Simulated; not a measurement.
# LaNiC2 (Amm2): a series of runs

Runs on LaNiC2. Level: PBEsol. Tasks: single point.

All numbers are computed with an electronic-structure code; they aren't measurements. Logs are shortened: lines on timing, memory, paths and dates and some standing lists are left out, and cuts for length are marked.

## Step 1: The crystal as given

Symmetry: Amm2, No. 38, orthorhombic system. The conventional cell has a = 3.997 Å, b = 4.539 Å, c = 6.119 Å, α = 90.00°, β = 90.00°, γ = 90.00°. Around La (site symmetry mm2) lie 8 C at 2.80 to 2.83 Å and 6 Ni at 3.10 to 3.11 Å. Ni (site symmetry mm2) has 4 C at 1.97 to 2.02 Å as nearest neighbours. C (site symmetry m) is surrounded by 1 C at 1.36 Å.

The cell is a database's computed one.

## Step 2: Single point, PBEsol

input.yaml reads:

```yaml
crystal:
  lattice:
    - [3.99680262, 0.0, 0.0]
    - [0.0, 2.26940313, 3.0597332]
    - [0.0, -2.26940313, 3.0597332]
  atoms:
    - { symbol: La, position: [0.0, 0.00053969, 0.00053969] }
    - { symbol: Ni, position: [0.5, 0.61157844, 0.61157844] }
    - { symbol: C, position: [0.5, 0.15180245, 0.45107842] }
    - { symbol: C, position: [0.5, 0.45107842, 0.15180245] }
hamiltonian:
  xc: pbesol
  pseudopotentials: { kind: paw }
kpoints:
  mp_grid: { grid: [7, 7, 7] }
scf:
  occupations: { method: fermi_dirac, width: 0.05 }
output:
  forces: true
  stress: true
  eigenvalues: true
```

Potentials or basis: built-in PAW.

The run is started by

```
$ dft run input.yaml --threads 2 --pin off --max-ram 5632MiB --backend cpu --events-out ev --progress --plain --runs-dir out
```

Standard output:

```text
Warning: RAYON_NUM_THREADS=2 ignored (pool sized by the plan → 2); use --threads N
Engine: dft, aarch64-unknown-linux-gnu
Pseudopotentials: kind: paw
Pseudopotential: La, paw, valence charge 11, recommended cutoff 420 eV (normal), La.paw
Pseudopotential: Ni, paw, valence charge 18, recommended cutoff 420 eV (normal), Ni.paw
Pseudopotential: C, paw, valence charge 4, recommended cutoff 420 eV (normal), C.paw
Functional definition: PBEsol
  exchange = pbesol_x
  correlation = pbesol_c
Crystal: 4 atoms, lattice volume = 55.506 Å³
Basis set: ecut = 420 eV, 1109 PW (Γ), exchange–correlation on 54×54×54 points (8 copies of the dense FFT grid, shifted against one another)
Bands: 23, of which v1, the nominal top of the filled ones, is band 19 counted from 1 (18 counted from 0)
Symmetry: 4 space group operations
Space group: Amm2 (ITA 38), of the structure as read, at distance tolerance 3.8e-5 Å
k-points: 64 of 343 (time reversal used)
Non-local potential: La, projectors of the file, l = 0: 3, l = 1: 2, l = 2: 2, l = 3: 3
Non-local potential: Ni, projectors of the file, l = 0: 3, l = 1: 2, l = 2: 3, l = 3: 1
Non-local potential: C, projectors of the file, l = 0: 2, l = 1: 2, l = 2: 1
PAW form: soft (Blöchl's): semilocal exchange-correlation on the pseudo side does not see the compensation charge
PAW frozen core: La, regenerated for the run's functional, and the local potential with it (the file was generated under x = pbe(κ = 0.804, μ = 0.2195149727645171), c = pbe(β = 0.06672455060314922))
PAW frozen core: Ni, regenerated for the run's functional, and the local potential with it (the file was generated under x = pbe(κ = 0.804, μ = 0.2195149727645171), c = pbe(β = 0.06672455060314922))
PAW frozen core: C, regenerated for the run's functional, and the local potential with it (the file was generated under x = pbe(κ = 0.804, μ = 0.2195149727645171), c = pbe(β = 0.06672455060314922))
PAW one-centre angular grid: La, 590 points (default); XC on 64 Gauss nodes
PAW one-centre angular grid: Ni, 590 points (default); XC on 64 Gauss nodes
PAW one-centre angular grid: C, 110 points (default); XC on 64 Gauss nodes
Initial density: superposition of atomic densities (neutral atoms: chi_scale 0, normalization atom), corrected by the library's trained network
Initial wavefunctions: pseudopotential atomic-orbital guess
Functional: x = pbesol(κ = 0.804, μ = 0.12345679012345678), c = pbesol(β = 0.046)
SCF iter   1: F=—  HF=-12460.806259 eV  |F-HF|=—  |Δ(HF+E_count)|=         —  Δρ=2.29e-2  dr2=2.24e-1  ethr=1.77e-3  ⟨swp⟩=4.5  Hψ=5863  notcnv=0
preconditioner: auto → Kerker (q_TF=auto, 2.550 Å⁻¹)  [metal: Δε(μ)=0.018 eV  Ē_g=8.943 eV  σ=0.050 eV  W_gap=0.09  n_scr=16 (ndim 8)  ℏωp=25.9 eV  f_vac=0.000  D(μ)=2.12/eV (n_scr^D=20)]
SCF iter   2: F=—  HF=-12460.782137 eV  |F-HF|=—  |Δ(HF+E_count)|=   2.41e-2  Δρ=3.86e-3  dr2=1.08e-2  ethr=6.05e-4  ⟨swp⟩=2.3  Hψ=2512  notcnv=0
SCF iter   3: F=—  HF=-12460.780142 eV  |F-HF|=—  |Δ(HF+E_count)|=   1.99e-3  Δρ=1.78e-3  dr2=2.48e-3  ethr=2.92e-5  ⟨swp⟩=2.1  Hψ=2598  notcnv=0
SCF iter   4: F=—  HF=-12460.779818 eV  |F-HF|=—  |Δ(HF+E_count)|=   3.23e-4  Δρ=5.11e-4  dr2=1.44e-4  ethr=6.70e-6  ⟨swp⟩=2.1  Hψ=2229  notcnv=0
SCF iter   5: F=—  HF=-12460.779809 eV  |F-HF|=—  |Δ(HF+E_count)|=   9.51e-6  Δρ=1.03e-4  dr2=5.39e-6  ethr=3.89e-7  ⟨swp⟩=2.5  Hψ=2443  notcnv=0
SCF iter   6: F=—  HF=-12460.779793 eV  |F-HF|=—  |Δ(HF+E_count)|=   1.60e-5  Δρ=5.71e-5  dr2=1.78e-6  ethr=1.46e-8  ⟨swp⟩=2.0  Hψ=2321  notcnv=0
SCF iter   7: F=-12460.779793 eV  HF=-12460.779793 eV  |F-HF|=5.87e-8  |Δ(HF+E_count)|=   3.94e-8  Δρ=1.28e-5  dr2=8.37e-8  ethr=2.70e-10  ⟨swp⟩=4.9  Hψ=7483  notcnv=0
SCF 1 converged in 7 iterations: F = -12460.779793 eV  dr2 = 8.37e-8
SCF converged after 7 iterations
Free energy (F): -12460.779793 eV
Harris-Foulkes:  -12460.779793 eV  (|F-HF|=5.87e-8)
Internal energy: -12460.761956 eV  (E = F + TS)
E sigma→0 (E₀):  -12460.770874 eV
Entropy (-TS):   -0.017837 eV (-4.459 meV/atom)
Fermi energy:    13.638655 eV
--- Per-component energies (eV) ---
  E_band       = -349.968463
  E_kinetic    = 651.825069
  E_local      = -5274.738075  (includes V_loc(G=0)·N_el)
  E_nonlocal   = 785.720663
  E_hartree    = 2230.847667
  E_xc         = -318.947298
  E_vxc        = -376.181085  (∫ρ·V_xc dr)
  E_paw        = -7112.155165  (= ΣΔE_a)
  E_vpaw       = -598.303150  (= ΣTr[D̂ρ^β])
  E_aug_tail   = 0.000466  (compensation charges beyond the density's cutoff)
  E_ewald      = -3423.724282
  E_core_change = 0.408999  (= ΣΔE_core)
  E_smearing   = -0.017837  (= −TS)
  E_closure    = -0.000000  (closes the sum)
  Σ components = -12460.779793   (vs F -12460.779793, Δ=0.00e0)
--- Forces (eV/Å), atoms counted from 1 ---
  atom   1  La     0.00000000     0.00000000    -0.01379393
  atom   2  Ni     0.00000000     0.00000000     0.04417662
  atom   3  C      0.00000000    -0.23491449    -0.01517365
  atom   4  C      0.00000000     0.23491449    -0.01517365
  max |Σ_I F_I| component: 3.54e-5 eV/Å
--- Stress (GPa, compression-positive) ---
       -3.720828       0.000000       0.000000
        0.000000      -2.669498       0.000000
        0.000000       0.000000      -4.605821
  P = ⅓ Tr σ = -3.6654 GPa (-36.654 kbar)
--- Band table (eV; the first three rows and the last of 64) ---
  k-point 0: bands = ["-89.9075", "-50.5699", "-50.5604", "-50.2212", "-18.7848", "-2.5425", "-2.4171", "-2.3063", "-1.5134", "5.8002", "7.4168", "8.6610", "9.7866", "10.3844", "11.0463", "11.3858", "11.9352", "12.6416", "13.9311", "14.1311", "14.5451", "15.6489", "16.0391"]
  k-point 1: bands = ["-89.9075", "-50.5700", "-50.5604", "-50.2212", "-18.7713", "-2.7432", "-2.5162", "-2.2846", "-1.2788", "5.6241", "7.4984", "8.9013", "9.5410", "10.5416", "11.0859", "11.3870", "11.5635", "12.4323", "13.9330", "14.5000", "14.5868", "15.7160", "16.0425"]
  k-point 2: bands = ["-89.9075", "-50.5700", "-50.5605", "-50.2212", "-18.7407", "-3.2327", "-2.4559", "-2.2706", "-0.9416", "5.2744", "7.7587", "9.0482", "9.2356", "10.8003", "10.8923", "11.1357", "11.4497", "12.2785", "13.8588", "14.5382", "15.1368", "15.8240", "16.0430"]
  k-point 63: bands = ["-89.9074", "-50.5702", "-50.5608", "-50.2213", "-18.6246", "-3.0536", "-2.9438", "-2.6686", "-1.2326", "5.4518", "7.0767", "8.7687", "9.2432", "10.4130", "10.9596", "11.4691", "11.5710", "12.1069", "13.5645", "15.3080", "15.8329", "15.9025", "15.9294"]
```

Run time: 8.6 s. Hardware: 2 threads of Arm Neoverse N1, shared host; peak memory 0.41 GiB.

Results:

- Free energy: -12460.7798 eV
- Pressure: -3.7 GPa
- Largest force: 0.235 eV/Å
- Band gap on the k mesh: none (metal or under the smearing width)

Forces on the atoms (eV/Å):
```
La   0.000  0.000 -0.014
Ni   0.000  0.000  0.044
C    0.000 -0.235 -0.015
C    0.000  0.235 -0.015
```

Caveat: the PAW data sets come from PBE, with cores solved anew for the run's functional, which leaves a small shift of forces and pressure.

## Step 3: Single point, PBEsol, collinear spin, ferromagnetic start

Edit input.yaml of step 2 so:

```diff
@@ -7,3 +7,3 @@
     - { symbol: La, position: [0.0, 0.00053969, 0.00053969] }
-    - { symbol: Ni, position: [0.5, 0.61157844, 0.61157844] }
+    - { symbol: Ni, position: [0.5, 0.61157844, 0.61157844], spin: 1.0 }
     - { symbol: C, position: [0.5, 0.15180245, 0.45107842] }
@@ -13,2 +13,4 @@
   pseudopotentials: { kind: paw }
+magnetization:
+  spin_polarized: true
 kpoints:
@@ -21 +23,5 @@
   eigenvalues: true
+  write_density: true
+  write_potential: true
+  elf: true
+  volumetric_format: npy
```

Potentials or basis: built-in PAW.

The run is started by

```
$ dft run input.yaml --threads 2 --pin off --max-ram 5632MiB --backend cpu --events-out ev --progress --plain --runs-dir out
```

Wall time 34 s (2 threads of Arm Neoverse N1, shared host); peak memory 0.49 GiB.

It converged, with:

* Free energy: -12460.7798 eV
* Pressure: -3.7 GPa
* Largest force: 0.235 eV/Å
* Band gap on the k mesh: none (metal or under the smearing width)
* Net moment: 0.00 μB per cell
* Absolute moment: 0.00 μB per cell

Forces on the atoms (eV/Å):
```
La   0.000  0.000 -0.014
Ni   0.000  0.000  0.044
C    0.000 -0.235 -0.015
C    0.000  0.235 -0.015
```

Stress tensor (GPa, compression positive):
```
-3.72  0.00  0.00
 0.00 -2.67  0.00
 0.00  0.00 -4.60
```

Levels at points of the mesh, in eV from the Fermi level:
Spin up:
```
           k point  band 16  band 17  band 18  band 19  band 20  band 21
(0.00, 0.00, 0.00)    -2.25    -1.70    -1.00     0.29     0.49     0.91
```
Spin down:
```tsv
k point	band 15	band 16	band 17	band 18	band 19	band 20	band 21	band 22
(0.00, 0.00, 0.00)	-2.59	-2.25	-1.70	-1.00	0.29	0.49	0.91	2.01
```

Caveat: the PAW data sets come from PBE, with cores solved anew for the run's functional, which leaves a small shift of forces and pressure; the starting moments weren't kept. The run has no spin-orbit coupling, so splittings on La are missing.

## Step 4: Single point, PBEsol, collinear spin, random start

Edit input.yaml of step 3 so:

```diff
@@ -7,3 +7,3 @@
     - { symbol: La, position: [0.0, 0.00053969, 0.00053969] }
-    - { symbol: Ni, position: [0.5, 0.61157844, 0.61157844], spin: 1.0 }
+    - { symbol: Ni, position: [0.5, 0.61157844, 0.61157844], spin: 0.36 }
     - { symbol: C, position: [0.5, 0.15180245, 0.45107842] }
@@ -23,5 +23 @@
   eigenvalues: true
-  write_density: true
-  write_potential: true
-  elf: true
-  volumetric_format: npy
```

Potentials or basis: built-in PAW.

The run is started by

```
$ dft run input.yaml --threads 2 --pin off --max-ram 5632MiB --backend cpu --events-out ev --progress --plain --runs-dir out
```

Standard output:

```text
Warning: RAYON_NUM_THREADS=2 ignored (pool sized by the plan → 2); use --threads N
[... 7 set-up lines as earlier in the session ...]
[... 62 lines left out ...]
  E_aug_tail   = 0.000466  (compensation charges beyond the density's cutoff)
  E_ewald      = -3423.724282
  E_core_change = 0.408999  (= ΣΔE_core)
  E_smearing   = -0.017838  (= −TS)
  E_closure    = -0.000000  (closes the sum)
  Σ components = -12460.779793   (vs F -12460.779793, Δ=0.00e0)
--- Forces (eV/Å), atoms counted from 1 ---
  atom   1  La     0.00000000     0.00000000    -0.01380028
  atom   2  Ni     0.00000000     0.00000000     0.04416519
  atom   3  C      0.00000000    -0.23488139    -0.01518226
  atom   4  C      0.00000000     0.23488139    -0.01518226
  max |Σ_I F_I| component: 3.81e-7 eV/Å
--- Stress (GPa, compression-positive) ---
       -3.721375       0.000000       0.000000
        0.000000      -2.669083       0.000000
        0.000000       0.000000      -4.604843
  P = ⅓ Tr σ = -3.6651 GPa (-36.651 kbar)
--- Band table (eV; the first three rows and the last of 128) ---
  k-point 0 ↑: bands = ["-89.9076", "-50.5701", "-50.5605", "-50.2212", "-18.7848", "-2.5426", "-2.4171", "-2.3063", "-1.5135", "5.8001", "7.4167", "8.6609", "9.7866", "10.3844", "11.0463", "11.3857", "11.9351", "12.6415", "13.9311", "14.1310", "14.5451", "15.6489", "16.0391"]
  k-point 1 ↑: bands = ["-89.9076", "-50.5701", "-50.5605", "-50.2212", "-18.7713", "-2.7432", "-2.5163", "-2.2846", "-1.2788", "5.6240", "7.4984", "8.9012", "9.5410", "10.5416", "11.0858", "11.3869", "11.5634", "12.4322", "13.9330", "14.4999", "14.5868", "15.7160", "16.0425"]
  k-point 2 ↑: bands = ["-89.9076", "-50.5702", "-50.5606", "-50.2212", "-18.7408", "-3.2327", "-2.4560", "-2.2706", "-0.9416", "5.2743", "7.7586", "9.0482", "9.2356", "10.8002", "10.8923", "11.1356", "11.4496", "12.2784", "13.8587", "14.5381", "15.1368", "15.8240", "16.0430"]
  k-point 63 ↓: bands = ["-89.9075", "-50.5704", "-50.5610", "-50.2213", "-18.6246", "-3.0536", "-2.9439", "-2.6686", "-1.2326", "5.4517", "7.0766", "8.7687", "9.2431", "10.4129", "10.9595", "11.4690", "11.5710", "12.1069", "13.5645", "15.3080", "15.8329", "15.9025", "15.9293"]
```

Wall time 25 s (2 threads of Arm Neoverse N1, shared host); peak memory 0.48 GiB.

What came out:

```
Free energy            : -12460.7798 eV
Pressure               : -3.7 GPa
Largest force          : 0.235 eV/Å
Band gap on the k mesh : none (metal or under the smearing width)
Net moment             : 0.00 μB per cell
Absolute moment        : 0.00 μB per cell
```

Forces on the atoms (eV/Å):
```
La   0.000  0.000 -0.014
Ni   0.000  0.000  0.044
C    0.000 -0.235 -0.015
C    0.000  0.235 -0.015
```

Stress tensor (GPa, compression positive):
```
-3.72  0.00  0.00
 0.00 -2.67  0.00
 0.00  0.00 -4.60
```

Caveat: the PAW data sets come from PBE, with cores solved anew for the run's functional, which leaves a small shift of forces and pressure; the starting moments weren't kept.

## Step 5: Single point, PBEsol, collinear spin, ferromagnetic start

Edit input.yaml of step 4 so:

```diff
@@ -7,3 +7,3 @@
     - { symbol: La, position: [0.0, 0.00053969, 0.00053969] }
-    - { symbol: Ni, position: [0.5, 0.61157844, 0.61157844], spin: 0.36 }
+    - { symbol: Ni, position: [0.5, 0.61157844, 0.61157844], spin: 2.5 }
     - { symbol: C, position: [0.5, 0.15180245, 0.45107842] }
```

The run is started by

```
$ dft run input.yaml --threads 2 --pin off --max-ram 5632MiB --backend cpu --events-out ev --progress --plain --runs-dir out
```

Run time: 34 s. Hardware: 2 threads of Arm Neoverse N1, shared host; peak memory 0.49 GiB.

Results (log left out):

- Free energy: -12460.7798 eV
- Pressure: -3.7 GPa
- Largest force: 0.235 eV/Å
- Band gap on the k mesh: none (metal or under the smearing width)
- Net moment: 0.00 μB per cell
- Absolute moment: 0.00 μB per cell

Forces in eV/Å, atoms in the order of the input:
```
La   0.000  0.000 -0.014
Ni   0.000  0.000  0.044
C    0.000 -0.235 -0.015
C    0.000  0.235 -0.015
```

Stress tensor (GPa, compression positive):
```
-3.72  0.00  0.00
 0.00 -2.67  0.00
 0.00  0.00 -4.60
```

Levels at points of the mesh, in eV from the Fermi level:
Spin up:
```csv
k point,band 15,band 16,band 17,band 18,band 19,band 20,band 21,band 22
"(0.00, 0.00, 0.00)",-2.59,-2.25,-1.70,-1.00,0.29,0.49,0.91,2.01
```
Spin down:
| k point | band 15 | band 16 | band 17 | band 18 | band 19 | band 20 | band 21 | band 22 |
| --- | --- | --- | --- | --- | --- | --- | --- | --- |
| (0.00, 0.00, 0.00) | -2.59 | -2.25 | -1.70 | -1.00 | 0.29 | 0.49 | 0.91 | 2.01 |

Caveat: the starting moments collapsed, and a magnetic state may lie lower; the PAW data sets come from PBE, with cores solved anew for the run's functional, which leaves a small shift of forces and pressure; the starting moments weren't kept.

## Step 6: The runs side by side

| spin | gap on the mesh (eV) | pressure (GPa) | moment (μB) | largest force (eV/Å) |
| --- | --- | --- | --- | --- |
| off | none | -3.7 | - | 0.24 |
| collinear, ferromagnetic start | none | -3.7 | 0.00 | 0.24 |
| collinear, random start | none | -3.7 | 0.00 | 0.24 |

Alike in all rows: task single point; level PBEsol; potentials or basis built-in PAW; cell as given; k mesh 7 × 7 × 7; cutoff (eV) 420; smearing fermi-dirac 0.05 eV.

Every run on the cell as given and a fine mesh finds a metal.

Caveats: the PAW data sets come from PBE, with cores solved anew for the run's functional, which leaves a small shift of forces and pressure; the starting moments weren't kept (some runs).

Total energies depend on the potentials used, so only differences within one code and one set of settings carry meaning.
